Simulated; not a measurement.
**Computed properties of KMgH3 (Pm-3m)**

All numbers come from a PAW code. No spin polarisation and no zero-point or thermal motion.

Structure: KMgH3 (started from an entry of an open crystallographic database) with hydrogen sites as listed, at its r2SCAN minimum. Space group Pm-3m (No. 221), cubic; conventional cell a = 3.992 Å, 12.72 Å³ an atom. Around K lie 12 H at 2.82 Å; around Mg lie 6 H at 2.00 Å; around H lie 2 Mg at 2.00 Å and 4 K at 2.82 Å.

```cif
data_structure
_symmetry_space_group_name_H-M 'Pm-3m'
_symmetry_Int_Tables_number 221
_cell_length_a 3.9920
_cell_length_b 3.9920
_cell_length_c 3.9920
_cell_angle_alpha 90.000
_cell_angle_beta 90.000
_cell_angle_gamma 90.000
_cell_volume 63.62
loop_
_atom_site_label
_atom_site_type_symbol
_atom_site_symmetry_multiplicity
_atom_site_Wyckoff_symbol
_atom_site_fract_x
_atom_site_fract_y
_atom_site_fract_z
_atom_site_occupancy
K1 K 1 a 0.00000 0.00000 0.00000 1
Mg1 Mg 1 b 0.50000 0.50000 0.50000 1
H1 H 3 c 0.00000 0.50000 0.50000 1
```

Relaxed lattice by functional, symmetry kept:
```tsv
functional	k mesh	a (Å)	volume (Å³/atom)
PBE	6×6×6	4.025	13.04
r2SCAN	6×6×6	3.992	12.72
PBEsol	6×6×6	3.975	12.57
LDA	6×6×6	3.913	11.98
```

Gaps on the r2SCAN cell, each the least over its mesh and the special points:
```tsv
level	k mesh	gap (eV)	kind	edges	least direct gap (eV)
LDA	6×6×6	2.14	indirect	X → R	4.34
PBE	6×6×6	2.54	indirect	X → R	4.63
r2SCAN	6×6×6	3.20	indirect	X → R	5.30
HSE06	4×4×4	3.56	indirect	X → R	5.86
DDH-PBE0	4×4×4	4.51	indirect	X → R	6.86
PBE0	4×4×4	4.28	indirect	X → R	6.61
r2SCAN0	4×4×4	4.74	indirect	X → R	7.06
```
PBE: smearing of 0.02 eV; the others have fixed occupations.
Wave cutoffs: 420 eV, 500 eV (r2SCAN, r2SCAN0).

The HSE06 gap is indirect, 3.56 eV (X to R), below the direct gap of 5.86 eV at R.

r2SCAN covers 65 % of the step from PBE to HSE06. Among these functionals the gap stays indirect.

r2SCAN (ground state on 6×6×6): The electronic dielectric tensor ε∞ is 3.29 in all directions. Born charges, averaged over directions: K +0.98, Mg +1.88, H -0.95 e. The program notes that the ground state's band table doesn't vouch for all the bands that the response reads. PBE (ground state on 6×6×6): The clamped-ion dielectric constant comes out as 3.56 in all directions. Born charges, averaged over directions: K +0.99, Mg +1.89, H -0.96 e. The program notes that the ground state's band table doesn't vouch for all the bands that the response reads.

On the PBEsol cell (a = 3.975 Å), with PBEsol: All optical modes at Γ are real, from 188 to 1209 cm⁻¹ without the longitudinal term; this says nothing of other wave vectors. With the long-range field the highest mode reaches 1309 cm⁻¹. The clamped-ion dielectric constant comes out as 3.70 in all directions. With the ions relaxed, ε⁰ is 9.2 in all directions. Born charges, averaged over directions: K +0.97, Mg +1.86, H -0.94 e. The program notes that the ground state's band table doesn't vouch for all the bands that the response reads.

The meshes of the hybrids are coarse, so their gaps aren't converged to the digits shown.

Run times: 14 timed runs behind this took 0.75 to 15 s of wall time each (median 5.5 s), on 2 threads of AMD EPYC 7R13 (Zen 3), plus one NVIDIA H100 GPU for 7 of the runs. Of these: LDA single point (5 atoms), 0.75 s on 2 threads; PBE relaxation (5 atoms), 1.2 s on 2 threads; PBEsol relaxation (5 atoms), 1.7 s on 2 threads; r2SCAN relaxation (5 atoms), 4.3 s on 2 threads; HSE06 single point (5 atoms), 8.6 s on one NVIDIA H100 GPU, with 2 threads; PBEsol phonon run, 14 s on one NVIDIA H100 GPU, with 2 threads. The times give a sense of scale, and aren't a controlled comparison. The hosts were shared, so the times are rough. The program was a development build.
